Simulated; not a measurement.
Input of a run:

Contents of input.yaml:

```yaml
crystal:
  lattice:
    - [0.0, 2.92585, 2.92585]
    - [2.92585, 0.0, 2.92585]
    - [2.92585, 2.92585, 0.0]
  atoms:
    - { symbol: Hg, position: [0.005554, -0.000657, -0.008666] }
    - { symbol: S, position: [0.745042, 0.746467, 0.760357] }
hamiltonian:
  xc: pbe
  pseudopotentials: { kind: paw }
kpoints:
  mp_grid: { grid: [8, 8, 8] }
scf:
  occupations: { method: fermi_dirac, width: 0.05 }
output:
  forces: true
  stress: true
  eigenvalues: true
```

Potentials or basis: built-in PAW.

Launch:

```sh
$ dft run input.yaml --threads 1 --pin off --max-ram 2560MiB --backend cpu --events-out ev --progress --plain --runs-dir out
```

**Question.** Estimate the pressure.

**Answer.** 4.3 GPa.

**Question.** Estimate the largest force.

**Answer.** 0.190 eV/Å.

Stress tensor (GPa, compression positive):
```
 4.32 -0.68  0.36
-0.68  4.37  0.84
 0.36  0.84  4.34
```

Spin-orbit coupling is left out, which matters for the levels of Hg.

A run of the PBE single point behind this (2 atoms in its input) took 9.6 s (wall time) on one thread of Intel Xeon at 2.3 GHz, with a peak memory of 0.52 GiB. The host was shared, and the program was a development build.
